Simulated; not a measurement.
InP:

```
In P
1.0
     4.16811    0.00000    0.00000
    -2.08406    3.60969    0.00000
     0.00000    0.00000    6.83999
In P
2 2
Cartesian
  0.0000 2.4065 0.0013
  2.0841 1.2032 3.4213
  0.0000 2.4065 2.5637
  2.0841 1.2032 5.9837
```

Measurements of this composition are mostly on another form, of space group No. 216.

```yaml
Program: an electronic-structure code
Task: relaxation of cell and atoms
Functional: BLYP
Potentials_or_basis: built-in PAW
Cutoff: "420 eV (not typed: the program's choice for these potentials)"
k_mesh: 7 × 7 × 4
Occupations: fermi-dirac, width 0.05 eV
Spin: no spin polarisation
```

At the start: volume 25.73 Å³/atom.

**Question.** How do energy, volume and symmetry change on relaxing?

**Answer.** It ends after 5 steps and the volume is 28.00 Å³/atom (+8.8 %); space group P6_3mc (No. 186, to 0.05 Å).

Step by step:
```
step  energy change (eV)  largest force (eV/Å)  volume (Å³)
   1              0.0000                0.0101       102.91
   2             -0.1288                0.0088       113.22
   3             -0.1307                0.0047       112.24
   4             -0.1308                0.0025       112.02
   5             -0.1326                0.0025       112.02
```

Final structure:
```yaml
crystal:
  lattice:
    - [4.28501, 0.00000, 0.00000]
    - [-2.14251, 3.71093, 0.00000]
    - [0.00000, 0.00000, 7.04450]
  atoms:
    - { symbol: In, position: [0.33333, 0.66667, 0.00029] }
    - { symbol: In, position: [0.66667, 0.33333, 0.50029] }
    - { symbol: P, position: [0.33333, 0.66667, 0.37471] }
    - { symbol: P, position: [0.66667, 0.33333, 0.87471] }
```

Caveat: the plane-wave basis is chosen anew once the cell has moved, so the energies of steps on either side of that aren't comparable; the PAW data sets come from PBE, with cores solved anew for the run's functional, which leaves a small shift of forces and pressure.

The BLYP cell relaxation behind this (4 atoms in its input) took 16 s (wall time) on 2 threads of Intel Xeon at 2.7 GHz, with a peak memory of 0.41 GiB. The command was `dft run input.yaml --threads 2 --pin off --max-ram 5632MiB --backend cpu --events-out ev --progress --plain --runs-dir out`. The host was shared with other jobs. The program was a development build.
